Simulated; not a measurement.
Level of theory: DFT PBE, scalar-relativistic, plane waves, PAW. Settings: cutoff 420 eV, Γ-centred meshes spaced at most about 0.3 Å⁻¹, and about 0.25 Å⁻¹ or finer for metals (2π included), Gaussian smearing. No spin polarisation.

Temperature and zero-point effects are left out.

Question: Which of these relaxed structures of GePt is the lowest in energy?
A.

```
Ge Pt
1.0
     5.82713    0.00000    0.00000
     0.00000    3.74452    0.00000
     0.00000    0.00000    6.19054
Ge Pt
4 4
Direct
  0.81323 0.75000 0.58749
  0.18677 0.25000 0.41251
  0.68677 0.25000 0.08749
  0.31323 0.75000 0.91251
  0.00178 0.75000 0.19301
  0.99822 0.25000 0.80699
  0.49822 0.25000 0.69301
  0.50178 0.75000 0.30699
```

B.

```
Ge Pt
1.0
     5.12294    0.00000    0.00000
     0.00000    5.12294    0.00000
     0.00000    0.00000    5.12294
Ge Pt
4 4
Direct
  0.81516 0.81516 0.81516
  0.68484 0.18484 0.31516
  0.18484 0.31516 0.68484
  0.31516 0.68484 0.18484
  0.19384 0.19384 0.19384
  0.30616 0.80616 0.69384
  0.80616 0.69384 0.30616
  0.69384 0.30616 0.80616
```

Answer: A. The other, B, lies 168 meV/atom higher. Forms: A MnP type, Pnma; B P2_13. Counting Ge atoms around Pt (those within 1.25 times the shortest such distance or 1.15 times the sum of covalent radii): A has Pt 6; B has Pt 6. Origin: A, reached from a cell as deposited in COD, among other starts; B, invented.

These runs have no spin–orbit coupling, which can matter for Pt. Cells relaxed within their symmetry can be saddle points. Some structure types and database cells were kept out of the candidates from the start, so a known form may be missing.
